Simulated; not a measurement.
Input of a run:

The input input.yaml:

```yaml
crystal:
  lattice:
    - [5.26, 0.0, 0.0]
    - [0.0, 5.068, 0.0]
    - [0.0, 0.0, 5.077]
  atoms:
    - { symbol: Zr, position: [0.53, 0.733, 0.25] }
    - { symbol: Zr, position: [0.47, 0.267, 0.75] }
    - { symbol: Zr, position: [0.03, 0.267, 0.25] }
    - { symbol: Zr, position: [0.97, 0.733, 0.75] }
    - { symbol: O, position: [0.729, 0.463, 0.5] }
    - { symbol: O, position: [0.271, 0.537, 0.0] }
    - { symbol: O, position: [0.229, 0.537, 0.5] }
    - { symbol: O, position: [0.771, 0.463, 0.0] }
    - { symbol: O, position: [0.861, 0.932, 0.394] }
    - { symbol: O, position: [0.139, 0.068, 0.894] }
    - { symbol: O, position: [0.361, 0.068, 0.394] }
    - { symbol: O, position: [0.639, 0.932, 0.894] }
hamiltonian:
  xc: pbe
  pseudopotentials: { kind: paw }
kpoints:
  mp_grid: { grid: [9, 9, 9] }
scf:
  occupations: { method: fermi_dirac, width: 0.05 }
output:
  forces: true
  stress: true
  eigenvalues: true
```

Potentials or basis: built-in PAW.

Launch:

```console
$ dft run input.yaml --threads 4 --pin off --max-ram 11264MiB --backend cpu --events-out ev --progress --plain --runs-dir out
```

(1) Predict the largest force.

(2) What does it give for the band gap on the k mesh?

## Answers

(1) 0.236 eV/Å.

(2) 3.89 eV, indirect (least direct gap 4.03 eV).

Caveat: odd divisions of the mesh miss points on the zone boundary, where band edges often lie, so the gap on the mesh can be too wide.

Time and hardware: the PBE single point behind this (12 atoms in its input) took 23 s of wall time on 4 threads of Arm Neoverse V2, with a peak memory of 0.95 GiB. The host was shared, so the time is rough. The program was a development build.
